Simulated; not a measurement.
**Fe9Co7 (Pm-3m): electronic heat capacity from the density of states**

The calculation used an electronic-structure code, DFT PBE, scalar-relativistic, plane waves, PAW.

Cutoff 420 eV; k points 6×6×6 on the computed 16-atom cell (Γ-centred); Gaussian smearing, width 0.10 eV; collinear spin from starting moments 3.08 3.08 3.08 3.08 3.08 3.08 3.08 3.08 2.71 2.01 2.02 2.01 2.01 2.02 2.02 2.02 μB.

Relaxed cell: Pm-3m, a = 5.695 Å, b = 5.695 Å, c = 5.695 Å, α = 90.00°, β = 90.00°, γ = 90.00°, 16 atoms in the primitive cell. Whether it is the stable form of this composition wasn't checked.

The density of states at the Fermi level is 7.496 states/eV in the cell of 16 atoms (1 formula unit; both spins, tetrahedra on a 9×9×9 mesh). The run ends with a moment of 36.89 μB a cell (largest on a site 2.80 μB), and the figure is for this state; a paramagnetic sample can have a quite different one. Another magnetic order, if the compound takes it, can change N(E_F) and the shape of the cell a good deal.

Q: What Sommerfeld coefficient does this give?

A: Per formula unit N(E_F) = 7.496 states/eV. γ = (π²/3) k_B² N(E_F) N_A = 2.357 mJ/(mol K²) per state/eV, so γ = 17.7 mJ/(mol K²), a mole of formula units. This is the bare band result: a measured γ of the same phase and magnetic order is as a rule larger by a factor 1 + λ from phonons and spin fluctuations. N(E_F) at one energy is sensitive to the mesh where the density of states has sharp peaks.

Only parallel moments were tried here.

Only this magnetic start was tried.

Cost: 1 run of about 11 core-minutes, on Intel Xeon Processor @ 2.50GHz (Skylake/Cascade Lake) (shared hosts).